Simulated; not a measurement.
The calculation used DFT PBE, scalar-relativistic, plane waves, PAW. Settings: cutoff 420 eV, Γ-centred meshes spaced at most about 0.3 Å⁻¹, and about 0.25 Å⁻¹ or finer for metals (2π included), Gaussian smearing. No spin polarisation.

Temperature and zero-point effects are left out.

Compare these two cells of Bi3Te2S, each relaxed at this level.

A. Space group P3m1 (No. 156), trigonal, a = 5.196 Å, c = 10.571 Å. Bi on its first site has 1 S at 2.64 Å and 3 Te at 3.04 Å; Bi on its second site has 3 Te at 3.07 Å and 1 Bi at 3.11 Å; Bi on its third site is surrounded by 3 S at 3.02 Å, 1 Bi at 3.11 Å and 1 Te at 3.51 Å; Te on its first site has 3 Bi at 3.07 Å; around S lie 1 Bi at 2.64 Å and 3 Bi at 3.02 Å; 1 more site not described.

B. Space group P4mm (No. 99), tetragonal, a = 5.363 Å, c = 9.115 Å. Bi on a site of symmetry 2mm has 2 S at 3.13 Å, 2 Bi at 3.19 Å, 2 Te at 3.23 Å and 4 Bi at 3.79 Å; Bi on a site of symmetry 4mm is surrounded by 4 Bi at 3.19 Å and 4 Te at 3.79 Å; Te on its first site is surrounded by 1 S at 2.40 Å and 1 Te at 3.30 Å; Te on its second site is surrounded by 4 Bi at 3.23 Å, 1 Te at 3.30 Å, 1 S at 3.42 Å and 4 Bi at 3.79 Å; around S lie 1 Te at 2.40 Å, 4 Bi at 3.13 Å and 1 Te at 3.42 Å.

Problem. Which form is favoured at zero pressure, and by what margin per atom?

Solution. A is lower, by 118 meV/atom. A has space group P3m1 (No. 156), 41.2 Å³/atom and no gap on its mesh; B has space group P4mm (No. 99), 43.7 Å³/atom and no gap. Counting S or Te atoms around Bi (for each partner element, those within 1.25 times its shortest distance or 1.15 times the sum of covalent radii, where it is the nearest in units of that sum or under 1.3; the shortest distance is added where it is long for a bond; a slash parts the counts of unlike sites), A has Bi 3/4/4 from 3.0 Å and B has Bi 4/4 from 3.8 Å. Even the lower one lies +0.08 eV/atom against the reference forms of the elements (uncorrected), so neither is stable at this level. Both come from invented guesses. The lowest form computed isn't among them: it has space group P-3m1 (No. 164), 34.7 Å³/atom, is reached from a Materials Project cell and lies 277 meV/atom below the best shown.

No dispersion correction is applied, so the spacing and binding between layers, chains or molecules are poorly described (P3m1), and this can change margins and order among such cells. These runs have no spin–orbit coupling, which can matter for Bi and Te. In P3m1, P4mm an odd number of electrons in the primitive cell allows no gap without spin; a larger cell or a magnetic state could open one. Cells relaxed within their symmetry can be saddle points. Some candidate types were left out of the draw beforehand, so a known form may be missing.
